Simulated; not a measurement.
# Metals for narrow interconnects: the product ρλ

Plane-wave DFT, PBEsol, scalar-relativistic PAW potentials, cutoff 420 eV, no spin-orbit coupling; no spin polarisation. Relaxed crystals; Boltzmann transport at 300 K with one relaxation time τ for all states, on bands interpolated from the mesh shown (Fermi–Dirac smearing 0.15 eV in the self-consistent run).

```csv
metal,k mesh,"σ/τ xx, yy, zz (10²⁰ Ω⁻¹ m⁻¹ s⁻¹)","N(E_F) (states eV⁻¹ nm⁻³, both spins)"
Rh (Fm-3m),20×20×20,"21.24, 21.24, 21.24",91.7
Au (Fm-3m),20×20×20,"16.27, 16.27, 16.27",16.7
TaC (Fm-3m),16×16×16,"14.07, 14.07, 14.07",28.2
TaRu (Pm-3m),14×14×14,"8.37, 8.37, 8.37",111.0
```

Q: Get the Fermi velocity and ρλ of each, along its best-conducting axis, without knowing τ.

A: The trace of σ/τ is e²N(E_F)⟨v²⟩, which gives the root mean square velocity. With ρ = 1/((σ/τ)τ) and λ = vτ the time drops out: ρλ = v/(σ/τ).
| metal | v (10⁵ m/s) | ρλ (10⁻¹⁶ Ω m²) |
| --- | --- | --- |
| Rh (Fm-3m) | 6.59 | 3.1 |
| TaRu (Pm-3m) | 3.76 | 4.5 |
| TaC (Fm-3m) | 9.66 | 6.9 |
| Au (Fm-3m) | 13.51 | 8.3 |

ρλ measures the inverse of the Fermi surface's area in k space (1/(ρλ) = e²S_F/(12π³ħ) for an isotropic metal), not the velocity: slow d electrons on a large surface can match fast s electrons. Copper's value in the literature is about 6.7×10⁻¹⁶ Ω m².

Q: How much resistivity do surfaces and grain boundaries add in a square wire 10 nm wide, with diffuse surfaces, grains as wide as the wire and a reflection coefficient of 0.3?

A: In the common approximations to Fuchs–Sondheimer and Mayadas–Shatzkes, Δρ = ρλ [3(1 − p)/(4d) + 3R/(2D(1 − R))], with specularity p = 0, R = 0.3, and width d and grain size D both 10 nm, so Δρ = ρλ × 1.39×10⁸ m⁻¹: Rh (Fm-3m) 4.3 μΩ cm, TaRu (Pm-3m) 6.3 μΩ cm, TaC (Fm-3m) 9.6 μΩ cm, Au (Fm-3m) 11.6 μΩ cm. The rise is smallest in Rh (Fm-3m). The wire's resistivity is this plus the bulk value, which needs phonon and disorder scattering and wasn't computed, so a small ρλ is needed but not enough: a wire metal must also be stable, stay ordered and resist electromigration and oxidation. One τ for all states gives, as a rule, a lower ρλ than one λ would, by some tens of per cent where velocities vary over the Fermi surface, which flatters d metals against copper, and the values hang on the mesh.

Spin-orbit coupling, left out, matters for the members with heavy elements.

Cost: about 10 core-minutes for the runs cited, on AMD EPYC 7R43 (Zen 3), Intel Xeon 6975P-C (Granite Rapids), AMD EPYC 9R45 (Zen 5) and other processors (shared hosts).